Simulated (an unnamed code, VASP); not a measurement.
KF in VASP and in the unnamed code

```
K F
1.0
     3.25895    0.00000    0.00000
     0.00000    3.25895    0.00000
     0.00000    0.00000    3.25895
K F
1 1
Direct
  0.00000 0.00000 0.00000
  0.50000 0.50000 0.50000
```

The cell comes from a database or a generator and needn't be the stable form of this composition.

Alike in both runs: functional PBE; k mesh 8 × 8 × 8; occupations gaussian, width 0.02 eV; no spin polarisation.

The unnamed code relaxed the structure, and its values are those at the end. VASP's run is a single point on that final structure, the one shown.

|  | VASP | unnamed code |
| --- | --- | --- |
| version | VASP 6.6.1 | unnamed code |
| potentials or method | VASP PAW PBE potentials, release 64 (K_sv, F) | scalar-relativistic, plane waves, PAW |
| plane-wave cutoff (eV) | 520 | 420 |
| valence electrons in the cell | 16 | 16 |

|  | VASP | unnamed code | unnamed code less VASP |
| --- | --- | --- | --- |
| gap on the k mesh at the Fermi level (eV) | 6.26 | 6.27 | +0.017 |
| least direct gap on the mesh (eV) | 6.31 | 6.32 | +0.016 |
| pressure (GPa) | 0.0 | 0.0 | +0.01 |

A k mesh can miss the band edges. Expect the measured gap to be larger: semilocal functionals such as PBE lack the derivative discontinuity.

Cost of the runs:

- unnamed code: 1.6 s of wall time on 4 threads of an Arm Neoverse N1, started by `dft run input.yaml --threads 4 --pin off --max-ram 5120MiB --backend cpu --events-out ev --progress --plain --runs-dir out`.

Each run was timed once on a host shared with other jobs, which can slow it. The unnamed code's time covers its whole relaxation, of 2 steps. The unnamed code was a development build.
